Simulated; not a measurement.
The system is Li2FeS2.

```
CELL_PARAMETERS angstrom
-1.69477 2.32935 5.51885
1.69477 -2.32935 5.51885
1.69477 2.32935 -5.51885
ATOMIC_POSITIONS crystal
Fe 0.00000 0.00000 0.00000
S 0.13619 0.63619 0.50000
S 0.86381 0.36381 0.50000
Li 0.30159 0.30159 0.00000
Li 0.69841 0.69841 0.00000
```

The cell comes from a database or a generator and needn't be the stable form of this composition.

- Program: an electronic-structure code
- Task: single point
- Functional: PBE
- Potentials or basis: built-in PAW
- Cutoff: 420 eV (not typed: the program's choice for these potentials)
- k mesh: 10 × 10 × 10
- Occupations: fermi-dirac, width 0.05 eV
- Spin: collinear spin, ferromagnetic start
- Starting moments: [3.0, 0.0, 0.0, 0.0, 0.0] μB

On this cell: pressure 0.9 GPa; largest force 0.044 eV/Å; net moment 2.02 μB per cell; site moments Fe +1.88; S -0.01; Li +0.00 μB; band gap on the k mesh none (metal or under the smearing width).

The same run follows on a disturbed copy (atoms moved at random, drawn with an rms of 0.05 Å):

```xyz
5
Lattice="-1.6948 2.3294 5.5188 1.6948 -2.3294 5.5188 1.6948 2.3294 -5.5188" Properties=species:S:1:pos:R:3 pbc="T T T"
Fe    0.0145   -0.0003   -0.0048
S     1.7184    0.0098    1.5008
S    -0.0008    2.3101    3.9660
Li   -0.0134    0.0517    3.3264
Li   -0.0388    0.0514    7.7309
```

**Question.** What changes?

**Answer.** The energy (extrapolated to zero smearing) moves by +5.0 meV/atom; pressure 0.7 GPa; largest force 0.489 eV/Å; net moment 2.03 μB per cell; site moments Fe +1.90; S -0.01; Li +0.00 μB; band gap on the k mesh none (metal or under the smearing width).

Forces in eV/Å, atoms in the order of the input:
```
Fe  -0.032  0.015 -0.161
S   -0.114  0.103 -0.141
S    0.069  0.232  0.425
Li   0.024 -0.239  0.014
Li   0.054 -0.111 -0.137
```

Stress tensor (GPa, compression positive):
```
 1.24  0.03 -0.44
 0.03  0.64  0.40
-0.44  0.40  0.12
```

Caveats: a cell with one magnetic atom can't hold antiferromagnetic order, which such compounds often take.

Run times: of two timed runs behind this (PBE single point; inputs of 5 atoms), the shorter took 2.9 min of wall time and the longer 3.4 min, on 2 threads of Intel Xeon Platinum 8488C (Sapphire Rapids). Launch command: `dft run input.yaml --threads 2 --pin off --max-ram 5120MiB --backend cpu --events-out ev --progress --plain --runs-dir out`. The hosts were shared, so the times are rough. The program was a development build.
